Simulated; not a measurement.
# HCl on several surfaces: where does it stick?

Plane-wave DFT, PBE, scalar-relativistic PAW potentials, cutoff 420 eV, no spin-orbit coupling; no spin polarisation. One HCl on the relaxed slab of each surface, relaxed from 2 to 3 starts; the lowest end is kept. E_ads counts from the clean slab and the free molecule, negative is bound, no zero-point or thermal terms.

| surface | area per molecule (Å²) | slab thickness (Å) |
| --- | --- | --- |
| W (Im-3m)(110), top plane W | 29 | 4.5 |
| Ag (Fm-3m)(111), top plane Ag | 30 | 4.8 |
| Rh (Fm-3m)(111), top plane Rh | 25 | 4.4 |

Problem. Order the surfaces by binding, and say what becomes of the molecule.

Solution.
```csv
surface,E_ads (eV),ends as,lowest atom over the slab (Å)
"W (Im-3m)(110), top plane W",-2.46,Cl + H,1.01
"Rh (Fm-3m)(111), top plane Rh",-1.30,Cl + H,0.89
"Ag (Fm-3m)(111), top plane Ag",-0.05,one piece,2.48
```

Problem. What does that mean for selective growth or etching at 400 K?

Solution. Where it stays in one piece the residence time is τ = 10⁻¹³ s × exp(−E_ads/k_BT): Ag (Fm-3m)(111), top plane Ag 10^-12 s. Where it came apart without a barrier in the relaxation, the energy is that of a reaction, and the way back is recombination. The spread of 2.41 eV between the strongest and the weakest surface is 70 k_BT, which favours W (Im-3m)(110), top plane W. Selectivity in a process also hangs on barriers, coverage, defects and the groups that really cover the surface; few starts were tried, so lower ends can exist, and without a dispersion term weak binding is underestimated by some tenths of an eV.

Spin-orbit coupling, left out, matters for the members with heavy elements. Slabs are thin, meshes coarse (errors of a tenth or two of an eV), and their faces ideal or simply closed, not reconstructed as in a reactor.

Cost: about 190 core-minutes for the runs cited, on Arm Neoverse V2, Intel Xeon Platinum 8175M (Skylake/Cascade Lake), Intel Xeon 6975P-C (Granite Rapids) (shared hosts).